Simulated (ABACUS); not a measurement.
Crystal: TiAu.

```xyz
2
Lattice="3.2540 0.0000 0.0000 0.0000 3.2540 0.0000 0.0000 0.0000 3.2540" Properties=species:S:1:pos:R:3 pbc="T T T"
Au    0.0000    0.0000    0.0000
Ti    1.6270    1.6270    1.6270
```

Measurements of this composition are mostly on another form, of space group No. 51.

```yaml
Program: ABACUS 3.10.1
Task: single point
Functional: PBE
Potentials_or_basis: PseudoDojo NC SR 0.4.1 PBE standard
Cutoff: 1143 eV
Density_cutoff: 4572 eV
Basis: plane waves
k_mesh: 8 × 8 × 8
Occupations: fermi-dirac, width 0.05 eV
Spin: no spin polarisation
```

On this cell: pressure 1.1 GPa; largest force zero by symmetry; band gap on the k mesh none (metal or under the smearing width).

The same run follows on a disturbed copy (atoms moved at random, drawn with an rms of 0.05 Å):

```
CELL_PARAMETERS angstrom
3.25400 0.00000 0.00000
0.00000 3.25400 0.00000
0.00000 0.00000 3.25400
ATOMIC_POSITIONS crystal
Au 0.00425 0.98622 0.00739
Ti 0.50773 0.50290 0.50176
```

Q: What does the disturbed cell give?

A: The energy (extrapolated to zero smearing) moves by +2.3 meV/atom; pressure 1.2 GPa; largest force 0.160 eV/Å; band gap on the k mesh none (metal or under the smearing width).

Forces in eV/Å, atoms in the order of the input:
```
Au   0.032  0.148 -0.051
Ti  -0.032 -0.148  0.051
```

Stress tensor (GPa, compression positive):
```
 1.26  0.03 -0.01
 0.03  1.22 -0.05
-0.01 -0.05  1.26
```

Of two timed runs behind this (PBE single point; inputs of 2 atoms), the shorter took 3.8 s of wall time and the longer 24 s, on 4 MPI ranks of AMD EPYC 9R45 (Zen 5). Launch command: `OMP_NUM_THREADS=1 mpirun -np 4 abacus > log`. The hosts were shared with other jobs.
